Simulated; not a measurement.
All numbers below come from DFT PBE, scalar-relativistic, plane waves, PAW. All cells share a 420 eV cutoff and Γ-centred k meshes spaced at most about 0.3 Å⁻¹ (about 0.25 or finer for metals, 2π included). No spin polarisation.

Temperature and zero-point effects are left out.

Question: Order these relaxed structures of NaAg2 by energy, lowest first, with the energy over the lowest of them.
A.

```xyz
6
Lattice="0.0000 4.0108 4.0108 4.0108 0.0000 4.0108 4.0108 4.0108 0.0000" Properties=species:S:1:pos:R:3 pbc="T T T"
Na    4.0108    4.0108    4.0108
Na    6.0161    6.0161    6.0161
Ag    1.0027    1.0027    1.0027
Ag    1.0027    3.0081    3.0081
Ag    3.0081    3.0081    1.0027
Ag    3.0081    1.0027    3.0081
```

B.

```xyz
3
Lattice="3.0420 0.0000 0.0000 -1.5210 2.6344 0.0000 0.0000 0.0000 7.4593" Properties=species:S:1:pos:R:3 pbc="T T T"
Na    0.0000    0.0000    0.0000
Ag    0.0000    1.7563    2.5587
Ag    1.5210    0.8781    4.9006
```

C.

```xyz
6
Lattice="3.0784 0.0000 0.0000 0.0000 3.0784 0.0000 0.0000 0.0000 13.0023" Properties=species:S:1:pos:R:3 pbc="T T T"
Na    1.5392    1.5392    4.2016
Na    1.5392    1.5392    8.8007
Ag    0.0000    0.0000   11.1023
Ag    0.0000    0.0000    1.9001
Ag    0.0000    0.0000    6.5012
Ag    1.5392    1.5392    0.0000
```

D.

```xyz
3
Lattice="-1.7785 1.7785 5.0601 1.7785 -1.7785 5.0601 1.7785 1.7785 -5.0601" Properties=species:S:1:pos:R:3 pbc="T T T"
Na    0.0000    0.0000    0.0000
Ag    0.0000    0.0000    3.1786
Ag    0.0000    0.0000    6.9417
```

E.

```xyz
3
Lattice="4.9051 0.0000 0.0000 -2.4526 4.2480 0.0000 0.0000 0.0000 2.8829" Properties=species:S:1:pos:R:3 pbc="T T T"
Na    0.0000    0.0000    1.4414
Ag    2.4526    1.4160    2.5002
Ag    0.0000    2.8320    0.3827
```

Answer: A (0 meV/atom), E (99 meV/atom), C (121 meV/atom), D (132 meV/atom), B (148 meV/atom). Forms: A cubic Laves (C15) type, Fd-3m; E P-3m1; C P4/mmm; D MoSi2 (C11b) type, I4/mmm; B P-3m1. Counting all near atoms (those within 1.25 times the shortest distance at each site; a plus sign parts nearer from farther groups): A has Na 16, Ag 6+6; E has Na 8+6, Ag 8+6; C has Na 12, Ag 12; D has Na 10+4, Ag 4+5; B has Na 12, Ag 12. Origin: A, reached from a cell as deposited in COD, among other starts; B, C, D and E, invented.

For metals, differences of a few meV/atom aren't resolved. Cells relaxed within their symmetry can be saddle points. Some types were kept out of the candidates beforehand, so the set may lack a known form.
